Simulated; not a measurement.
The system is ZrGeS.

```xyz
6
Lattice="3.6260 0.0000 0.0000 0.0000 3.6260 0.0000 0.0000 0.0000 8.0190" Properties=species:S:1:pos:R:3 pbc="T T T"
Zr    1.8130    0.0000    5.8058
Zr    0.0000    1.8130    2.2132
Ge    1.8130    1.8130    0.0000
Ge    0.0000    0.0000    0.0000
S     1.8130    0.0000    3.0312
S     0.0000    1.8130    4.9878
```

```yaml
Program: an electronic-structure code
Task: single point
Functional: PBE
Potentials_or_basis: built-in PAW
Cutoff: "420 eV (not typed: the program's choice for these potentials)"
k_mesh: 7 × 7 × 4
Occupations: fermi-dirac, width 0.05 eV
Spin: no spin polarisation
```

On this cell: pressure 2.7 GPa; largest force 0.116 eV/Å; band gap on the k mesh none (metal or under the smearing width).

The same run follows on a disturbed copy (atoms moved at random, drawn with an rms of 0.05 Å):

```xyz
6
Lattice="3.6260 0.0000 0.0000 0.0000 3.6260 0.0000 0.0000 0.0000 8.0190" Properties=species:S:1:pos:R:3 pbc="T T T"
Zr    1.8129    0.0046    5.7676
Zr    0.0001    1.7974    2.1929
Ge    1.8043    1.7995   -0.0278
Ge   -0.0112    0.0580    0.0218
S     1.8263    0.0142    3.0766
S     0.0127    1.7801    5.0103
```

What changes?

The energy (extrapolated to zero smearing) moves by +11.2 meV/atom; pressure 3.0 GPa; largest force 0.705 eV/Å; band gap on the k mesh none (metal or under the smearing width).

Forces in eV/Å, atoms in the order of the input:
```
Zr   0.045 -0.261  0.645
Zr   0.039  0.368  0.526
Ge   0.013  0.439  0.025
Ge   0.043 -0.629 -0.315
S   -0.065 -0.245 -0.449
S   -0.074  0.328 -0.431
```

Stress tensor (GPa, compression positive):
```
 2.66 -0.02  0.00
-0.02  3.12  0.32
 0.00  0.32  3.15
```

Of two timed runs behind this (PBE single point; inputs of 6 atoms), the shorter took 3 s of wall time and the longer 13 s, on 2 threads of Intel Xeon 6975P-C (Granite Rapids). Launch command: `dft run input.yaml --threads 2 --pin off --max-ram 5120MiB --backend cpu --events-out ev --progress --plain --runs-dir out`. The hosts were shared, so the times are rough. The program was a development build.
